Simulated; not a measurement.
TaIn2S2, 5 atoms in the cell. The cell holds a slab with vacuum, 5 atoms: a = 3.316 Å, b = 3.316 Å, c = 23.830 Å, α = 90.00°, β = 90.00°, γ = 120.00°.  The cell isn't the ideal one: the (0 0 1) slab of TaInS2, cut from the database cell, not relaxed.

| Item | Value |
| --- | --- |
| Program | unnamed code |
| Task | projected density of states |
| Functional | revPBE |
| Potentials or basis | built-in PAW |
| Cutoff | 420 eV (not typed: the program's choice for these potentials) |
| k mesh | 9 × 9 × 1 |
| Occupations | fermi-dirac, width 0.05 eV |
| Spin | no spin polarisation |
| Boundary along the surface normal | dipole_correction |
| Miller | [0, 0, 1] |
| Bulk formula | TaInS2 |

Potentials or basis: built-in PAW.

Launch:

```sh
$ dft run input.yaml --threads 4 --pin off --max-ram 11264MiB --backend cpu --events-out ev --progress --plain --runs-dir out
```

Hardware: 4 threads of Arm Neoverse V2 (shared host).

Question: How long does it take, and how much memory?

Answer: Wall time 7.2 s on 4 threads of Arm Neoverse V2, on a shared host, peak memory 0.62 GiB. Counts: scf iterations 8, plane waves 4507, k points 12, bands 38.
